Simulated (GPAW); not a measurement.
Crystal: DyN.

```
Dy N
1.0
     0.00000    2.45250    2.45250
     2.45250    0.00000    2.45250
     2.45250    2.45250    0.00000
Dy N
1 1
Direct
  0.00000 0.00000 0.00000
  0.50000 0.50000 0.50000
```

| Property | Result |
| --- | --- |
| Program | GPAW 26.7.0 |
| Task | single point |
| Functional | PBE |
| Potentials or basis | GPAW PAW data sets (gpaw-data 1.2.1) |
| Cutoff | 800 eV |
| Basis | pw |
| k mesh | 9 × 9 × 9 |
| Occupations | fermi-dirac, width 0.05 eV |
| Spin | collinear spin, ferromagnetic start |
| Starting moments | [5.0, 0.0] μB |

On this cell: pressure -2.3 GPa; largest force zero by symmetry; net moment 5.02 μB per cell; site moments Dy +4.87; N +0.04 μB; band gap on the k mesh none (metal or under the smearing width).

The same run follows on a disturbed copy (atoms moved at random, drawn with an rms of 0.05 Å):

```
Dy N
1.0
     0.00000    2.45250    2.45250
     2.45250    0.00000    2.45250
     2.45250    2.45250    0.00000
Dy N
1 1
Cartesian
  0.0142 0.0602 -0.0132
  2.4364 2.4267 2.4341
```

**Question.** What changes?

**Answer.** The energy (extrapolated to zero smearing) moves by +4.6 meV/atom; pressure -1.9 GPa; largest force 0.199 eV/Å; net moment 5.01 μB per cell; site moments Dy +4.86; N +0.04 μB; band gap on the k mesh none (metal or under the smearing width).

Forces in eV/Å, atoms in the order of the input:
```
Dy  -0.062 -0.188 -0.010
N    0.062  0.188  0.010
```

Stress tensor (GPa, compression positive):
```
-2.24 -0.04  0.00
-0.04 -1.20 -0.01
 0.00 -0.01 -2.38
```

Caveats: one-centre terms of the f shell are cut off; the magnetic or orbital state may not be the lowest; spin-orbit coupling is left out, which moves the levels of the heavy elements; without U or exact exchange the f levels are misplaced, which can close gaps and shift moments and volumes.

Cost: of two timed runs behind this (PBE single point; inputs of 2 atoms), the shorter took 75 s of wall time and the longer 19 min, on one thread of Arm Neoverse V1 or Arm Neoverse V2. The hosts were shared with other jobs, which can slow a run.
